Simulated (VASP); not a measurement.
ZrO2:

```
Zr O
1.0
     5.26000    0.00000    0.00000
     0.00000    5.06800    0.00000
     0.00000    0.00000    5.07700
Zr O
4 8
Cartesian
  2.7878 3.7148 1.2692
  2.4722 1.3532 3.8077
  0.1578 1.3532 1.2692
  5.1022 3.7148 3.8077
  3.8345 2.3465 2.5385
  1.4255 2.7215 0.0000
  1.2045 2.7215 2.5385
  4.0555 2.3465 0.0000
  4.5289 4.7234 2.0003
  0.7311 0.3446 4.5388
  1.8989 0.3446 2.0003
  3.3611 4.7234 4.5388
```

Measurements of this composition are mostly on another form, of space group No. 14.

- Program: VASP 6.6.1
- Task: single point
- Functional: PBE
- Potentials or basis: VASP PAW PBE potentials, release 64 (Zr_sv, O)
- Cutoff: 520 eV
- k mesh: 5 × 5 × 5
- Occupations: fermi-dirac, width 0.05 eV
- Spin: no spin polarisation

On this cell: pressure 6.5 GPa; largest force 0.233 eV/Å; band gap on the k mesh 3.88 eV, indirect (least direct gap 4.07 eV).

The same run follows on a disturbed copy (atoms moved at random, drawn with an rms of 0.05 Å):

```
Zr O
1.0
     5.26000    0.00000    0.00000
     0.00000    5.06800    0.00000
     0.00000    0.00000    5.07700
Zr O
4 8
Cartesian
  2.7838 3.6928 1.2670
  2.4398 1.3536 3.8341
  0.1279 1.2965 1.3039
  5.1464 3.6852 3.8257
  3.8267 2.3988 2.4967
  1.4565 2.7306 0.0136
  1.2308 2.6883 2.5725
  4.0728 2.3805 0.0005
  4.5847 4.7189 2.0415
  0.7470 0.4331 4.5748
  1.8897 0.3415 2.0139
  3.3426 4.7617 4.5261
```

What does the disturbed cell give?

The energy moves by +20.0 meV/atom; pressure 7.8 GPa; largest force 1.778 eV/Å; band gap on the k mesh 3.88 eV, indirect (least direct gap 4.12 eV).

Forces on the atoms (eV/Å):
```
Zr   0.102  0.814  0.180
Zr   0.929  0.114 -0.367
Zr   0.370  0.789 -0.048
Zr  -0.418  0.763  0.171
O    0.324 -0.629  0.775
O   -0.460  0.459  0.103
O   -0.483  0.295 -0.380
O   -0.040 -0.120 -0.275
O   -0.391 -0.151 -0.106
O   -0.955 -1.440 -0.418
O    0.518 -0.384  0.009
O    0.502 -0.509  0.357
```

Stress tensor (GPa, compression positive):
```
 7.78 -0.22 -0.28
-0.22  8.11 -1.10
-0.28 -1.10  7.47
```

Caveats: an odd mesh through Γ misses points on the zone boundary, where band edges often lie.

Run times: of two timed runs behind this (PBE single point; inputs of 12 atoms), the shorter took 1.9 min of wall time and the longer 4.3 min, on one MPI rank of Intel Xeon 6975P-C (Granite Rapids). Launch command: `mpirun -np 1 vasp_std > vasp.out`. The hosts were shared with other jobs, which can slow a run.
